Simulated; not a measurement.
TiSe2:

```
Se Ti
1.0
     3.53600    0.00000    0.00000
    -1.76800    3.06227    0.00000
     0.00000    0.00000    6.00400
Se Ti
2 1
Direct
  0.66667 0.33333 0.74480
  0.33333 0.66667 0.25520
  0.00000 0.00000 0.00000
```

```yaml
Program: an electronic-structure code
Task: relaxation of cell and atoms
Functional: PBE
Potentials_or_basis: built-in PAW
Cutoff: "420 eV (not typed: the program's choice for these potentials)"
k_mesh: 9 × 9 × 5
Occupations: fermi-dirac, width 0.05 eV
Spin: no spin polarisation
```

At the start: volume 21.67 Å³/atom.

Q: How do energy, volume and symmetry change on relaxing?

A: It ends after 11 steps and the volume is 24.40 Å³/atom (+12.6 %); space group P-3m1 (No. 164, to 0.05 Å).

Step by step:
| step | energy change (eV) | largest force (eV/Å) | volume (Å³) |
| --- | --- | --- | --- |
| 1 | 0.0000 | 0.0719 | 65.01 |
| 2 | -0.0181 | 0.0944 | 68.92 |
| 3 | -0.0263 | 0.0726 | 70.05 |
| 4 | -0.0280 | 0.0013 | 71.05 |
| 5 | -0.0282 | 0.0047 | 71.53 |
| 6 | -0.0282 | 0.0008 | 71.66 |
| 7 | -0.0297 | 0.0011 | 71.66 |
| 8 | -0.0300 | 0.0009 | 72.38 |
| 9 | -0.0301 | 0.0019 | 73.00 |
| 10 | -0.0301 | 0.0003 | 73.20 |
| 11 | -0.0302 | 0.0003 | 73.20 |

Final structure:
```
Se Ti
1.0
     3.54207    0.00000    0.00000
    -1.77103    3.06752    0.00000
     0.00000    0.00000    6.73655
Se Ti
2 1
Direct
  0.66667 0.33333 0.77037
  0.33333 0.66667 0.22963
  0.00000 0.00000 0.00000
```

Caveat: the plane-wave basis is chosen anew once the cell has moved, so the energies of steps on either side of that aren't comparable; this functional lacks dispersion, which binds the layers, so the pressure and a relaxed spacing across them are unreliable.

The PBE cell relaxation behind this (3 atoms in its input) took 26 s of wall time on 2 threads of Arm Neoverse V2, with a peak memory of 0.4 GiB. Launch command: `dft run input.yaml --threads 2 --pin off --max-ram 5632MiB --backend cpu --events-out ev --progress --plain --runs-dir out`. The host was shared, so the time is rough. The program was a development build.
